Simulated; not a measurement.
A plane-wave DFT run (scalar-relativistic PAW potentials unless the input names others): input and command.

```yaml
crystal:
  lattice:
    - [3.1722208052, 0.0, 0.0]
    - [-1.5861104026, 2.7472238038, 0.0]
    - [0.0, 0.0, 5.1427755777]
  atoms:
    - { symbol: Al, position: [0.0, 0.0, 0.9992953876] }
    - { symbol: Ga, position: [0.6666666667, 0.3333333333, 0.4972710444] }
    - { symbol: "N", position: [0.6059182477, 0.3029591238, 0.1014241582] }
    - { symbol: "N", position: [0.0, 0.0, 0.6281701485] }
basis:
  ecutwfc: "120 eV"
kpoints:
  mp_grid: { grid: [12, 12, 6] }
hamiltonian:
  xc: pbe
scf:
  occupations: { method: gaussian, width: 0.05 }
  max_iter: 100
output:
  forces: true
  eigenvalues: true
  stress: true
```

```bash
dft run input.yaml --threads 1 --pin off --max-ram 2560MiB --backend cpu --events-out ev --progress --plain --runs-dir out
```

Abridged log:
```
Basis set: ecut = 120 eV, 135 PW (Γ), exchange–correlation on 24×24×40 points (8 copies of the dense FFT grid, shifted against one another)
Bands: 17, of which v1, the nominal top of the filled ones, is band 13 counted from 1 (12 counted from 0)
Symmetry: 2 space group operations
k-points: 242 of 864 (time reversal used)
SCF iter   1: F=—  HF=-5013.468598 eV  |F-HF|=—  |Δ(HF+E_count)|=         —  Δρ=4.25e-1  dr2=4.04e1  ethr=1.77e-3  ⟨swp⟩=5.3  Hψ=18216  notcnv=0
SCF iter   2: F=—  HF=-4975.297289 eV  |F-HF|=—  |Δ(HF+E_count)|=    3.82e1  Δρ=1.18e-1  dr2=2.59e0  ethr=1.77e-3  ⟨swp⟩=4.0  Hψ=15193  notcnv=0
SCF iter   3: F=—  HF=-4971.256993 eV  |F-HF|=—  |Δ(HF+E_count)|=    4.04e0  Δρ=2.66e-2  dr2=4.99e-1  ethr=1.77e-3  ⟨swp⟩=2.9  Hψ=10200  notcnv=0
SCF iter   4: F=—  HF=-4971.059495 eV  |F-HF|=—  |Δ(HF+E_count)|=   1.97e-1  Δρ=1.68e-2  dr2=3.96e-1  ethr=1.77e-3  ⟨swp⟩=3.1  Hψ=9425  notcnv=0  defer=1
SCF iter   5: F=—  HF=-4970.942628 eV  |F-HF|=—  |Δ(HF+E_count)|=   1.17e-1  Δρ=3.62e-3  dr2=4.50e-3  ethr=1.52e-3  ⟨swp⟩=2.2  Hψ=7255  notcnv=0
SCF iter   6: F=—  HF=-4970.941880 eV  |F-HF|=—  |Δ(HF+E_count)|=   7.48e-4  Δρ=1.12e-3  dr2=8.33e-4  ethr=1.73e-5  ⟨swp⟩=2.1  Hψ=6250  notcnv=0  defer=1
SCF iter   7: F=—  HF=-4970.941664 eV  |F-HF|=—  |Δ(HF+E_count)|=   2.16e-4  Δρ=2.81e-4  dr2=3.95e-5  ethr=3.21e-6  ⟨swp⟩=2.0  Hψ=5457  notcnv=0
SCF iter   8: F=—  HF=-4970.937093 eV  |F-HF|=—  |Δ(HF+E_count)|=   4.57e-3  Δρ=1.05e-4  dr2=3.20e-6  ethr=1.52e-7  ⟨swp⟩=2.1  Hψ=6282  notcnv=0
SCF iter   9: F=—  HF=-4970.937093 eV  |F-HF|=—  |Δ(HF+E_count)|=   4.10e-7  Δρ=2.00e-5  dr2=1.28e-7  ethr=1.23e-8  ⟨swp⟩=1.1  Hψ=4295  notcnv=0
SCF iter  10: F=-4970.937093 eV  HF=-4970.937093 eV  |F-HF|=9.28e-10  |Δ(HF+E_count)|=   2.04e-8  Δρ=3.02e-6  dr2=2.33e-9  ethr=3.85e-10  ⟨swp⟩=5.0  Hψ=16979  notcnv=0
SCF 1 converged in 10 iterations: F = -4970.937093 eV  dr2 = 2.33e-9
SCF converged after 10 iterations
Free energy (F): -4970.937093 eV
Harris-Foulkes:  -4970.937093 eV  (|F-HF|=9.28e-10)
Internal energy: -4970.936973 eV  (E = F + TS)
E sigma→0 (E₀):  -4970.937033 eV
Entropy (-TS):   -0.000120 eV (-0.030 meV/atom)
Fermi energy:    9.305115 eV
--- Forces (eV/Å), atoms counted from 1 ---
  atom   1  Al    -3.08310617    -1.78003218     0.33902245
  atom   2  Ga    -0.43107609    -0.24888190    -0.82781057
  atom   3  N      3.38692049     1.95543946     2.18829298
  atom   4  N      0.12669956     0.07315002    -1.70622502
--- Stress (GPa, compression-positive) ---
      -42.202691       7.053631       3.762961
        7.053631     -50.347522       2.172546
        3.762974       2.172554     -24.683367
  P = ⅓ Tr σ = -39.0779 GPa (-390.779 kbar)
```

What is wrong with this input?

The fault is a cutoff far too low (basis.ecutwfc: 420 → "120 eV", the first being the value of the sound run). Setting it back cures it. The log, from which this was withheld above, says: «Warning: basis.ecutwfc = 120 eV is below the records' recommended 420 eV, and the density's cutoff is lower with it unless basis.ecutrho_ratio is high enough to keep the records' density cutoff: compare with a run at a higher cutoff» The run converged all the same, with an energy at zero smearing 30.2 eV/atom above the reference's, pressure -39.08 GPa, largest force 4.481 eV/Å, no gap on the mesh, so convergence alone doesn't show that an input is right. A reference run from the same start on usual settings converged with pressure 2.17 GPa, largest force 3.615 eV/Å, gap on the mesh 2.65 eV.

It took 3 s on 1 thread of Intel(R) Xeon(R) 6975P-C (Granite Rapids), with other jobs on the host, peak memory 0.38 GiB.